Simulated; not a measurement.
The guess for BP was made by a generator: species swapped into a database cell of WN (Fm-3m, No. 225), with P on the W sites and B on the N sites. Lengths were set from tabulated atomic sizes, so they are only a guess.

```cif
data_structure
_symmetry_space_group_name_H-M 'P 1'
_symmetry_Int_Tables_number 1
_cell_length_a 3.1672
_cell_length_b 3.1672
_cell_length_c 3.1672
_cell_angle_alpha 60.000
_cell_angle_beta 60.000
_cell_angle_gamma 60.000
_cell_volume 22.47
loop_
_atom_site_label
_atom_site_type_symbol
_atom_site_fract_x
_atom_site_fract_y
_atom_site_fract_z
_atom_site_occupancy
B1 B 0.50000 0.50000 0.50000 1
P1 P 0.00000 0.00000 0.00000 1
```

The calculation used DFT PBE, scalar-relativistic, plane waves, PAW. Cutoff 420 eV, Gaussian smearing, Γ-centred meshes. Cell and atoms relax first on a coarse mesh and then on a finer one. In between, the cell is made exact in the group found at 0.06 Å. In metals the finer mesh still leaves noise of several meV/atom or more. The steps can't lower the symmetry of their start. No spin polarisation.

A guess keeps its type if space group and coordination stay and the shape of the cell changes little (axis ratios within about 15 %, angles within 6°); the volume may change.

Problem. Does this structure survive the relaxation?

Solution. It keeps its type: symmetry leaves only the cell edge free. The symmetry stays Fm-3m (No. 225). The end has the rock salt type. The volume per atom shrinks by 10.2 %, from 11.2 to 10.1 Å³. The shortest distance goes from 2.24 Å (B–P) to 2.16 Å (B–P). Counting neighbours within 15 % of an atom's shortest distance, the start has B 6, P 6 and the end B 6, P 6.

The last run used a 22×22×22 mesh for its 2-atom cell and Gaussian smearing of 0.10 eV. Symmetry constrained the relaxation, so the result can be a saddle point. Another cell of BP relaxed alike, in F-43m (a cell as deposited in COD), lies 1.06 eV/atom lower, so this cell isn't the stable form at this level.

Wall time of the runs with 2 atoms in the input, where recorded: PBE single point, 0.35 s; PBE cell relaxation (3 runs), 1.2 to 7.5 s each. They ran on one thread of AMD EPYC 9R45 (Zen 5). Launch command: `dft run input.yaml --threads 1 --pin off --max-ram 2560MiB --backend cpu --events-out ev --progress --plain --runs-dir out`. Each time covers all that its run computed. The hosts were shared, and the program was a development build.
